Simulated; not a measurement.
Method: DFT PBE, scalar-relativistic, plane waves, PAW. Settings: cutoff 420 eV, Γ-centred meshes spaced at most about 0.3 Å⁻¹, and about 0.25 Å⁻¹ or finer for metals (2π included), Gaussian smearing. No spin polarisation.

Temperature and zero-point effects are left out.

Question: Order these relaxed structures of Ge2Mo by energy, lowest first, with the energy over the lowest of them.
A.

```
Ge Mo
1.0
     6.40106    0.00000    0.00000
     0.00000    3.47740    0.00000
     0.00000    0.00000    8.63812
Ge Mo
8 4
Cartesian
  5.5306 0.8693 0.3535
  4.0710 2.6080 4.6726
  2.3300 0.8693 3.9656
  0.8705 2.6080 8.2846
  6.0091 0.8693 5.4657
  3.5925 2.6080 1.1467
  2.8086 0.8693 7.4914
  0.3920 2.6080 3.1724
  1.5966 0.8693 1.4779
  1.6039 2.6080 5.7970
  4.7971 0.8693 2.8411
  4.8045 2.6080 7.1602
```

B.

```
Ge Mo
1.0
     2.86719    0.00000    0.00000
    -1.43360    2.48306    0.00000
     0.00000    0.00000   15.58536
Ge Mo
4 2
Direct
  0.33333 0.66667 0.60627
  0.66667 0.33333 0.10627
  0.33333 0.66667 0.89373
  0.66667 0.33333 0.39373
  0.33333 0.66667 0.25000
  0.66667 0.33333 0.75000
```

Answer: A (0 meV/atom), B (451 meV/atom). Forms: A Pnma; B P6_3/mmc. Counting Ge atoms around Mo (those within 1.25 times the shortest such distance or 1.15 times the sum of covalent radii): A has Mo 9; B has Mo 6. A holds Ge–Ge chains (shortest 2.56 Å); in B the shortest Ge–Ge distance is 2.87 Å, near bonding range too. Origin: A, reached from a cell as deposited in COD, among other starts; B, invented.

Cells relaxed within their symmetry can be saddle points. Some candidate types were left out of the draw beforehand, so a known form may be missing.
